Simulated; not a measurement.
Start of a relaxation, (001) slab as cut from the bulk (LiNbO3, R-3 (No. 148), (0 0 1) face):

```yaml
crystal:
  lattice:
    - [5.19520, 0.00000, 0.00000]
    - [-2.59760, 4.49917, 0.00000]
    - [0.00000, 0.00000, 25.11874]
  atoms:
    - { symbol: Li, position: [0.33333, 0.66667, 0.29858] }
    - { symbol: Li, position: [0.00000, 0.00000, 0.32501] }
    - { symbol: O, position: [0.36219, 0.37901, 0.36193] }
    - { symbol: O, position: [0.62099, 0.98319, 0.36193] }
    - { symbol: O, position: [0.01681, 0.63781, 0.36193] }
    - { symbol: Nb, position: [0.66667, 0.33333, 0.39337] }
    - { symbol: Nb, position: [0.33333, 0.66667, 0.41843] }
    - { symbol: O, position: [0.63781, 0.62099, 0.44987] }
    - { symbol: O, position: [0.37901, 0.01681, 0.44987] }
    - { symbol: O, position: [0.98319, 0.36219, 0.44987] }
    - { symbol: Li, position: [0.00000, 0.00000, 0.48679] }
    - { symbol: Li, position: [0.66667, 0.33333, 0.51321] }
    - { symbol: O, position: [0.02886, 0.71234, 0.55013] }
    - { symbol: O, position: [0.28766, 0.31652, 0.55013] }
    - { symbol: O, position: [0.68348, 0.97114, 0.55013] }
    - { symbol: Nb, position: [0.33333, 0.66667, 0.58157] }
    - { symbol: Nb, position: [0.00000, 0.00000, 0.60663] }
    - { symbol: O, position: [0.30447, 0.95433, 0.63807] }
    - { symbol: O, position: [0.04567, 0.35015, 0.63807] }
    - { symbol: O, position: [0.64985, 0.69553, 0.63807] }
    - { symbol: Li, position: [0.66667, 0.33333, 0.67499] }
    - { symbol: Li, position: [0.33333, 0.66667, 0.70142] }
```

Method: DFT PBEsol, scalar-relativistic, plane waves, PAW. Plane waves to 420 eV, a k mesh through Γ of 6×6×1 on the computed 22-atom cell and Gaussian smearing (0.05 eV); no spin polarisation. The cell repeats along c with a dipole correction in the vacuum.

All atoms are free. The cell is fixed. Force threshold 0.02 eV/Å.

```
step E − E_final (eV) largest force (eV/Å)
   1             1.886                 1.330
   2             1.147                 0.836
   3             0.490                 0.526
   4             0.286                 0.349
   5             0.155                 0.235
   6             0.076                 0.199
   7             0.055                 0.245
   8             0.013                 0.089
   9             0.004                 0.266
  10             0.001                 0.052
  11             0.000                 0.021
  12             0.000                 0.014
```

Task: What is the final structure?

Result:
```yaml
crystal:
  lattice:
    - [5.19520, 0.00000, 0.00000]
    - [-2.59760, 4.49917, 0.00000]
    - [0.00000, 0.00000, 25.11874]
  atoms:
    - { symbol: Li, position: [0.33333, 0.66667, 0.31799] }
    - { symbol: Li, position: [0.00000, 0.00000, 0.37998] }
    - { symbol: O, position: [0.35392, 0.37444, 0.35984] }
    - { symbol: O, position: [0.62556, 0.97948, 0.35984] }
    - { symbol: O, position: [0.02052, 0.64608, 0.35984] }
    - { symbol: Nb, position: [0.66667, 0.33333, 0.39402] }
    - { symbol: Nb, position: [0.33333, 0.66667, 0.41977] }
    - { symbol: O, position: [0.66490, 0.64385, 0.44821] }
    - { symbol: O, position: [0.35615, 0.02105, 0.44821] }
    - { symbol: O, position: [0.97895, 0.33510, 0.44821] }
    - { symbol: Li, position: [0.00000, 0.00000, 0.49125] }
    - { symbol: Li, position: [0.66667, 0.33333, 0.50875] }
    - { symbol: O, position: [0.00177, 0.68949, 0.55179] }
    - { symbol: O, position: [0.31051, 0.31228, 0.55179] }
    - { symbol: O, position: [0.68772, 0.99823, 0.55179] }
    - { symbol: Nb, position: [0.33333, 0.66667, 0.58023] }
    - { symbol: Nb, position: [0.00000, 0.00000, 0.60598] }
    - { symbol: O, position: [0.31274, 0.95889, 0.64016] }
    - { symbol: O, position: [0.04111, 0.35385, 0.64016] }
    - { symbol: O, position: [0.64615, 0.68726, 0.64016] }
    - { symbol: Li, position: [0.66667, 0.33333, 0.62002] }
    - { symbol: Li, position: [0.33333, 0.66667, 0.68201] }
```

Spin polarisation was left out, and a magnetic state may lie lower. Charge leaks into the vacuum, so work functions can be off.

The reference crystal is a form of LiNbO3, which isn't its usual structure.

Cost: 1 run of about 6.1 core-minutes, on Intel Xeon 6975P-C (Granite Rapids) (shared hosts).